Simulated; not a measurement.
## AgCl (Chlorargyrite): the effect of functional

Crystal: AgCl (Chlorargyrite).

```
Ag Cl
1.0
     0.00000    2.77099    2.77099
     2.77099    0.00000    2.77099
     2.77099    2.77099    0.00000
Ag Cl
1 1
Direct
  0.00000 0.00000 0.00000
  0.50000 0.50000 0.50000
```

The cell isn't the ideal one: volume scaled by 1.04.

Alike in all runs:

```yaml
Program: an electronic-structure code
Task: single point
Potentials_or_basis: all-electron LAPW, scalar-relativistic
Cutoff: 211 eV (chosen from the basis error)
Basis_error_allowed: 0.001 eV/atom
k_mesh: 8 × 8 × 8
Occupations: fermi-dirac, width 0.05 eV
Spin: no spin polarisation
```

Task: One run gave: gap on the mesh 1.48 eV; pressure 0.1 GPa. Which functional did it use?
A. PBEsol
B. r2SCAN
C. LDA

Result: B.

```csv
functional,gap on the mesh (eV),pressure (GPa)
LDA,0.61,-5.5
PBEsol,0.73,-2.5
r2SCAN,1.48,0.1
```

A k mesh can miss the band edges.

Wall times with 2 atoms in the input: PBEsol single point, 11 s; r2SCAN single point, 14 s; LDA single point, 14 s. They ran on one thread of AMD EPYC 7R43 (Zen 3). Each time covers all that its run computed. The hosts were shared, so the times are rough. The program was a development build.
